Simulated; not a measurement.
Gradients around a point defect in MoS2 with fluorine replacing S

Defect: fluorine replacing S, cell charge +1, 54 atoms; a supercell of MoS2 (space group P6_3/mmc) built from a structure deposited in the COD, with the ions relaxed around the defect (PBE).

```xyz
54
Lattice="9.5070 0.0000 0.0000 -4.7535 8.2333 0.0000 0.0000 0.0000 12.3240" Properties=species:S:1:pos:R:3 pbc="T T T"
Mo    0.0000    1.8296    3.0793
Mo   -1.5839    4.5734    3.0838
Mo   -3.1693    7.3193    3.0838
Mo    3.1681    1.8294    3.0838
Mo    1.5839    4.5734    3.0838
Mo    0.0000    7.3185    3.0857
Mo    6.3389    1.8294    3.0838
Mo    4.7535    4.5741    3.0836
Mo    3.1693    7.3193    3.0838
Mo    1.5808    0.9169    9.2436
Mo    0.0000    3.6550    9.2436
Mo   -1.5836    6.4042    9.2058
Mo    4.7535    0.9137    9.2058
Mo    3.1520    3.6494    9.2391
Mo    1.5836    6.4042    9.2058
Mo    7.9262    0.9169    9.2436
Mo    6.3550    3.6494    9.2391
Mo    4.7535    6.4233    9.2391
F     0.0000    1.8296    7.9801
S    -1.5702    4.5502    7.6670
S    -3.1825    7.3428    7.6670
S     3.1412    1.8292    7.6670
S     1.5702    4.5502    7.6670
S     0.0000    7.3185    7.6415
S     6.3658    1.8292    7.6670
S     4.7535    4.5741    7.6849
S     3.1825    7.3428    7.6670
S     1.5857    0.9141    1.5206
S     0.0000    3.6606    1.5206
S    -1.5837    6.4041    1.5239
S     4.7535    0.9139    1.5239
S     3.1687    3.6590    1.5221
S     1.5837    6.4041    1.5239
S     7.9213    0.9141    1.5206
S     6.3383    3.6590    1.5221
S     4.7535    6.4041    1.5221
S     0.0000    1.8296   10.8009
S    -1.5607    4.5865   10.7925
S    -3.1463    7.3329   10.7925
S     3.1679    1.8028   10.7925
S     1.5607    4.5865   10.7925
S     0.0000    7.3185   10.7714
S     6.3391    1.8028   10.7925
S     4.7535    4.5741   10.7940
S     3.1463    7.3329   10.7925
S     1.5807    0.9170    4.6440
S     0.0000    3.6548    4.6440
S    -1.5854    6.4032    4.6452
S     4.7535    0.9159    4.6452
S     3.1682    3.6588    4.6446
S     1.5854    6.4032    4.6452
S     7.9263    0.9170    4.6440
S     6.3388    3.6588    4.6446
S     4.7535    6.4046    4.6446
```

Atom numbers follow the list; atoms alike are taken as one site, whose name carries the number of the first.

The defect sits at fractional position (0.1111, 0.2222, 0.6475).

All values are calculated (DFT, PBE, plane waves and PAW, scalar-relativistic, 420 eV cutoff, Γ-centred 3×3×2 k-points, Fermi–Dirac smearing 0.01 eV, cell charge +1), not measured.

V_zz is the principal component of the electric field gradient with the largest magnitude, η = (V_xx − V_yy)/V_zz and C_Q = eQV_zz/h.

Moments used: Q(95Mo) = -22.00 mb; Q(33S) = -69.40 mb. A dash for C_Q marks nuclei without such a moment.

The last gradient column comes from a run on the pure host: its own cell of 6 atoms at the same lattice, PBE, 12×12×3 k-points, ions relaxed with PBE. Small differences can come from the two k-meshes.

(1) List the sites by distance from the defect with their parameters.

Answers

(1) The run is not spin-polarised.

```csv
site,atoms alike,distance (Å),V_zz (10²¹ V/m²),η,C_Q (MHz),V_zz (η) in the pure host
F,1,0.00,-3.77,0.00,–,S -5.30 (0.00)
Mo10,3,2.22,11.04,0.99,-5.87,-7.62 (0.00)
S37,1,2.82,-6.00,0.00,10.1,-5.30 (0.00)
S20,6,3.16,-4.77,0.30,8.01,-5.30 (0.00)
S46,3,3.80,-5.32,0.01,8.93,-5.30 (0.00)
Mo14,3,3.85,-8.12,0.03,4.32,-7.62 (0.00)
S38,6,4.24,-5.99,0.34,10.1,-5.30 (0.00)
Mo1,1,4.90,-7.57,0.00,4.03,-7.62 (0.00)
S50,3,4.95,-5.10,0.01,8.56,-5.30 (0.00)
Mo12,3,4.99,-7.45,0.22,3.96,-7.62 (0.00)
S26,1,5.50,-5.78,0.00,9.71,-5.30 (0.00)
S24,1,5.50,-5.24,0.00,8.79,-5.30 (0.00)
Mo8,1,7.36,-7.44,0.00,3.96,-7.62 (0.00)
S30,3,7.61,-5.23,0.01,8.78,-5.30 (0.00)
```

The nearest sites are listed, then the nearest (where missing) and the farthest of each element: 14 of 21 sites, with |V_zz| up to 7.51 on the others.

Against the pure host, among the host's own atoms, the gradient tensor moves most on Mo10 at 2.22 Å, by 11.35 along its most changed direction (V_zz from -7.62 to 11.04, now along another axis); on S30, the farthest listed (7.61 Å), it moves by 0.07. On Mo10 the largest value lies along another axis than in the host, so the two V_zz can't be compared directly.

The impurity has 3 Mo at 2.22 Å.

The defect repeats with the cell of 54 atoms, so it feels its images. Mo12, S26, S24, Mo8 and S30 lie about as near to a second image as to the first, so V_zz and η there (zeros too) aren't those beside a lone defect. The relaxation keeps the site symmetry 3m of the start, so the impurity can move only along its axis; a start off the site could end lower. A uniform background compensates the cell's charge. Without spin–orbit coupling (the program notes it for Mo) the gradients can shift by some per cent, and by up to a factor of two as the program warns. Where η is near 1 the sign of V_zz means little.

Timing: of two timed runs behind this (inputs of 6 to 54 atoms), the shorter took 98 s of wall time and the longer 8.5 min, on 1 to 4 threads of Arm Neoverse N1 or Arm Neoverse V1. Launch command of the longer: `dft run input.yaml --threads 4 --pin off --max-ram 8192MiB --backend cpu --events-out ev --progress --plain --runs-dir out`. The machines were shared, and the program was a development build.
